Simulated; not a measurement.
# YN: equation of state with HSE06

YN:

```
Y N
1.0
     0.00000    2.64799    2.64799
     2.64799    0.00000    2.64799
     2.64799    2.64799    0.00000
Y N
1 1
Cartesian
  0.0000 0.0000 0.0000
  1.3240 1.3240 1.3240
```

The cell comes from a database or a generator and needn't be the stable form of this composition.

- Program: an electronic-structure code
- Task: equation of state
- Functional: HSE06
- Potentials or basis: built-in PAW
- Cutoff: 420 eV
- Density cutoff: 1680 eV
- k mesh: 6 × 6 × 6
- Occupations: fermi-dirac, width 0.05 eV
- Spin: no spin polarisation

* Equilibrium volume: 18.12 Å³/atom
* Bulk modulus: 120 GPa
* Pressure derivative of the bulk modulus: 3.8 (rough: it moves with the points fitted)

Energy against volume, from the lowest point:
```tsv
volume (Å³/atom)	energy (meV/atom)
17.453	9.80
17.825	1.88
18.196	0.00
18.567	3.85
18.939	12.72
19.310	26.25
19.681	43.90
```

All runs of the series together: 77 s on 2 threads of AMD EPYC 7R13 Processor (Zen 3), with other jobs on the host.

Caveat: the PAW data sets were made with another functional, which shifts forces and pressure a little.
